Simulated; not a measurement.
# H in TiSe2

The calculation used an electronic-structure code, DFT PBE+D3(BJ), scalar-relativistic, plane waves, PAW.

Settings: cutoff 420 eV, Γ-centred mesh 12×12×6 on the computed 3-atom cell, Gaussian smearing of 0.10 eV; no spin polarisation for the host; each changed cell takes a mesh and smearing chosen by its own gap and starts from the host's moments or customary ones, or runs without spin. Cells and atoms are relaxed to the nearest stationary point that keeps the symmetry of their start (forces under 0.02 to 0.04 eV/Å, stress under 0.1 to 0.2 GPa); energies are at zero smearing, without zero-point or thermal terms.

Relaxed host (gap on the mesh 0 eV):

```
Ti Se
1.0
     3.47938    0.00000    0.00000
    -1.73969    3.01323    0.00000
     0.00000    0.00000    5.86214
Ti Se
1 2
Direct
  0.00000 0.00000 0.00000
  0.33333 0.66667 0.26533
  0.66667 0.33333 0.73467
```

Cases: (1) 1 H in a 1×1×1 repeat of the cell, at (0.000 0.000 0.500) in fractions of that repeat, 2.43 Å from the nearest atom of the relaxed host.

The table gives the energy per H taken from half an H2 molecule (negative: uptake is favourable), the swelling and the final surroundings.

| case | formula | energy per H (eV) | ΔV (%) | principal strains (%) | nearest host atoms of the first H | gap (eV) |
| --- | --- | --- | --- | --- | --- | --- |
| 1 | TiHSe2 | 1.92 | -1.8 | +3.1 +3.1 -7.7 | 8 (SeTi) from 2.39 Å | 0 |

Each ion keeps what symmetry its start has, so a lower place off a symmetric site can be missed, above all for H.

Relaxed structure of case 1:

```
Ti Se H
1.0
     3.58787    0.00000    0.00000
    -1.79394    3.10719    0.00000
     0.00000    0.00000    5.41318
Ti Se H
1 2 1
Direct
  0.00000 0.00000 0.00000
  0.33333 0.66667 0.27798
  0.66667 0.33333 0.72202
  0.00000 0.00000 0.50000
```

Spin polarisation was left out, and a magnetic state may lie lower.

Cost: 2 runs of about 1.5 core-minutes in all, on Intel Xeon Platinum 8259CL (Skylake/Cascade Lake) (shared hosts).